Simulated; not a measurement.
**CaH₂O₂: strain energy, fitted**

CaH₂O₂, P-3m1, a = 3.587 Å, c = 4.776 Å. The structure is a COD entry; whether it is the stable form wasn't checked. The program: PBE+D3(BJ), PAW, 420 eV, Γ-centred 6×6×6 mesh on 5 atoms, Gaussian smearing 0.02 eV; no spin polarisation. Series: uniaxial strain along c, with a, b and atoms relaxed; x is the strain in per cent. y is the free energy over the unstrained cell, V0 = 10.642 Å³/atom.

| x (%) | y (meV/atom) |
| --- | --- |
| -4.5 | ? |
| -3.0 | 1.51 |
| -1.5 | 0.37 |
| 0.0 | 0.00 |
| 1.5 | 0.39 |
| 3.0 | 1.38 |
| 4.5 | 2.87 |

Q: Fit y = c2 x² + c3 x³ to the other rows, turn c2 into a modulus, and predict the missing energy.

A: Least squares on the rows shown. y = 0.1587 x² − 0.003552 x³. In eV per unit strain² c2 is 1.587; this is Young's modulus along the axis (E = ½ Y V0 ε²): 2 × 1.587 × 160.2 / (10.642) = 48 GPa. The unstrained cell keeps some stress along the strain, worth a slope of 0.02 meV/atom per %, which the form leaves out. With a term in x⁴ added, the coefficient of x² becomes 0.1680, 6 % more, which shows how far this figure hangs on the form. At x = -4.5 the fit asked for gives 3.54 meV/atom. The run gave 3.53 meV/atom, so the fit is 0.01 meV/atom too high, within the rms miss on the fitted rows (0.03 meV/atom).

Cost: 7 runs of about 2.4 core-minutes in all, on Arm Neoverse V2 (shared hosts).